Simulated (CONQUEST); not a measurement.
# HfS2 under changes of volume

One of the cells (23.157 Å³/atom); the others are scaled copies at fixed shape and fractional positions:

```
CELL_PARAMETERS angstrom
3.63966 0.00000 0.00000
0.00000 6.05556 0.00000
0.00000 0.00000 6.30408
ATOMIC_POSITIONS crystal
Hf 0.00000 0.00000 0.00000
Hf 0.50000 0.00000 0.50000
S 0.00000 0.23605 0.66667
S 0.50000 0.23605 0.16667
S 0.00000 0.76395 0.33333
S 0.50000 0.76395 0.83333
```

The cell is a database's computed one.

```yaml
Program: CONQUEST 1.3
Functional: PBE
Potentials_or_basis: PseudoDojo NC PBE, DZP, grid of 36 × 60 × 60 points
k_mesh: 7 × 5 × 4
Occupations: fermi-dirac, width 0.05 eV
Spin: no spin polarisation
```

```tsv
volume (Å³/atom)	energy over the lowest point (meV/atom)	pressure (GPa)	gap on the mesh (eV)	largest force (eV/Å)
21.768	?	?	?	?
22.231	24.00	6.1	1.03	0.889
22.694	9.84	3.7	1.05	0.596
23.157	2.09	1.7	1.07	0.332
23.620	0.00	-0.1	1.09	0.092
24.084	3.10	-1.9	1.11	0.132
24.547	10.97	-3.4	1.12	0.348
```

Problem. What does the run at 21.768 Å³/atom give?

Solution. Energy over the lowest point 45.37 meV/atom; pressure 8.7 GPa; gap on the mesh 1.00 eV; largest force 1.193 eV/Å.

Worked out: A Birch-Murnaghan fit of order 3 (a polynomial in V^(-2/3)) to the other rows has its minimum at 23.57 Å³/atom with B0 = V·E''(V) = 92 GPa and B' = 4.0 at fixed shape and positions, which overstates the stiffness. It gives 45.10 meV/atom at 21.768 Å³/atom, against the run's 45.37, and -dE/dV = 8.6 GPa, against 8.7. A straight line through the other rows of the gap, of slope 0.938 eV per unit of ln V, extrapolates to 1.01 eV, against the run's 1.00.

Energies are extrapolated to zero smearing.

Caveats: spin-orbit coupling is left out, which moves the levels of the heavy elements; an odd mesh through Γ misses points on the zone boundary, where band edges often lie; this functional lacks dispersion, which binds the layers, so the pressure and a relaxed spacing across them are unreliable; the basis of atomic orbitals isn't converged, which shifts pressures, moduli and gaps; forces of over 1 eV/Å show positions far from the minimum, so gaps and moduli don't describe the material at rest (some runs).

Run times: 7 timed runs behind this (PBE equation of state) took 65 to 73 s of wall time each (median 69 s), on one thread of Intel Xeon Platinum 8375C (Ice Lake). Launch command: `Conquest`. The hosts were shared with other jobs, which can slow a run.
